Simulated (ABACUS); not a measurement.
The system is I.

```xyz
1
Lattice="0.0000 2.3656 3.9098 2.1922 0.0000 3.9098 2.1922 2.3656 0.0000" Properties=species:S:1:pos:R:3 pbc="T T T"
I     0.0000    0.0000    0.0000
```

| Property | Result |
| --- | --- |
| Program | ABACUS 3.10.1 |
| Task | relaxation of cell and atoms |
| Functional | HLE16 |
| Potentials or basis | unnamed-code NC PBE |
| Cutoff | 966 eV |
| Density cutoff | 3864 eV |
| Basis | plane waves |
| k mesh | 7 × 7 × 7 |
| Occupations | fermi-dirac, width 0.05 eV |
| Spin | no spin polarisation |

At the start: pressure -1.0 GPa; volume 40.55 Å³/atom.

**Question.** Where does the relaxation end?

**Answer.** Over 14 steps the energy falls by 184.8 meV/atom and the volume is 61.43 Å³/atom (+51.5 %); space group Fmmm (No. 69, to 0.05 Å).

Step by step:
```tsv
step	energy change (eV)	largest force (eV/Å)	pressure (GPa)	volume (Å³)
1	0.0000	0.0000	-0.98	40.55
2	-0.0326	0.0000	-0.55	40.13
3	-0.0879	0.0000	3.64	38.54
4	-0.1096	0.0000	1.56	39.81
5	-0.1221	0.0000	1.17	40.85
6	-0.1698	0.0000	-0.03	47.69
7	-0.1782	0.0000	-0.06	50.56
8	-0.1823	0.0000	0.01	53.54
9	-0.1837	0.0000	0.02	55.90
10	-0.1843	0.0000	0.01	57.92
11	-0.1846	0.0000	0.00	59.67
12	-0.1848	0.0000	-0.01	60.96
13	-0.1848	0.0000	-0.01	61.43
14	-0.1848	0.0000	0.00	61.43
```

Final structure:
```
I
1.0
     0.00000    2.23844    6.46280
     2.12315    0.00000    6.46280
     2.12315    2.23844    0.00000
I
1
Direct
  0.00000 0.00000 0.00000
```

Caveat: the volume moved by over 15 %; the potentials were made for a functional far from this one; the potentials were made for another functional, which shifts forces and pressure; an odd number of electrons without spin polarisation forces a metal; a magnetic or distorted state may lie lower.

Timing: the HLE16 cell relaxation behind this needed 3.3 min of wall time on 4 MPI ranks of Intel Xeon Platinum 8488C (Sapphire Rapids). The host was shared, so the time is rough.
